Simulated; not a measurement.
## HfN: the effect of functional

Crystal: HfN.

```
Hf N
1.0
     0.00000    2.42164    2.42164
     2.42164    0.00000    2.42164
     2.42164    2.42164    0.00000
Hf N
1 1
Direct
  0.00000 0.00000 0.00000
  0.25000 0.25000 0.25000
```

The cell comes from a database or a generator and needn't be the stable form of this composition.

The cell isn't the ideal one: volume scaled by 0.96.

Alike in all runs:

```yaml
Program: an electronic-structure code
Task: single point
Potentials_or_basis: all-electron LAPW, scalar-relativistic
Cutoff: 404 eV (chosen from the basis error)
Basis_error_allowed: 0.001 eV/atom
k_mesh: 9 × 9 × 9
Occupations: fermi-dirac, width 0.05 eV
Spin: no spin polarisation
```

Task: One run gave: pressure 6.3 GPa. Which functional did it use?
A. r2SCAN
B. LDA
C. PBEsol

Result: A.

```tsv
functional	pressure (GPa)
LDA	-1.8
PBEsol	3.0
r2SCAN	6.3
```

Wall time of the runs with 2 atoms in the input: LDA single point, 24 s; PBEsol single point, 26 s; r2SCAN single point, 35 s. They ran on one thread of Arm Neoverse V1. This isn't a like-for-like benchmark. The hosts were shared with other jobs. The program was a development build.
